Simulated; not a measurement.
BiF3: how strain makes field gradients

```
CELL_PARAMETERS angstrom
0.00000 2.89265 2.89265
2.89265 0.00000 2.89265
2.89265 2.89265 0.00000
ATOMIC_POSITIONS crystal
Bi 0.00000 0.00000 0.00000
F 0.50000 0.50000 0.50000
F 0.25000 0.25000 0.25000
F 0.75000 0.75000 0.75000
```

Atoms are numbered in the order listed.

Conventional cell: a = 5.785 Å, b = 5.785 Å, c = 5.785 Å, α = 90.00°, β = 90.00°, γ = 90.00°. Bi (atom 1) has 8 F at 2.51 Å as nearest neighbours. Around F (atom 2) lie 8 F at 2.51 Å. Around F (atom 3) lie 4 Bi at 2.51 Å and 4 F at 2.51 Å.

The geometry is COD entry 7202529, unchecked; take it as a test cell.

These are results of DFT, LDA, all-electron PAW with datasets made for the crystal, scalar-relativistic, not measurements.

Sampling and basis: a Γ-centred 8×8×8 k mesh, Fermi–Dirac smearing of 0.01 eV, cutoff 340 eV (chosen by the program for this cell), no spin polarisation.

The strain is applied along the Cartesian axes of the cell as listed (the other components stay zero). Fractional coordinates are held (clamped ions).

The columns are Cartesian components of the electric field gradient at the nuclei, in 10²¹ V/m².

Spin–orbit coupling is left out, which moves gradients at and beside heavy atoms by some per cent and at worst by a factor of two.

Only quantities that a quadratic follows smoothly over the whole series are listed; rougher ones are left out.

| εzz | Vzz at Bi1 | Vzz at F2 | Vzz at F3 |
| --- | --- | --- | --- |
| -0.0200 | -0.86 | 0.97 | -0.33 |
| -0.0100 | -0.41 | 0.48 | -0.16 |
| 0.0000 | 0.00 | 0.00 | 0.00 |
| 0.0200 | 0.73 | -0.97 | 0.32 |

Fit the series and give the gradient–strain slopes.

Least-squares fits y = p0 + p1 x + p2 x² to the rows give Vzz at Bi1: p1 = 39.7, p2 = -170; Vzz at F2: p1 = -48.5, p2 = 4.5; Vzz at F3: p1 = 16.2, p2 = -16. The slopes p1 are in 10²¹ V/m² per unit strain, for clamped ions.

One run, at εzz = 0.0100, is withheld. Predict its row.

The fits give 0.38, -0.49, 0.16; the run gave 0.38, -0.48, 0.16.

Time and hardware: 5 timed runs behind this (inputs of 4 atoms) needed 15 to 22 s of wall time each (median 16 s), on one thread of Arm Neoverse V1 or Arm Neoverse V2. Launch command: `dft run input.yaml --threads 1 --pin off --max-ram 4096MiB --backend cpu --events-out ev --progress --plain --runs-dir out`. The hosts were shared, and the program was a development build.
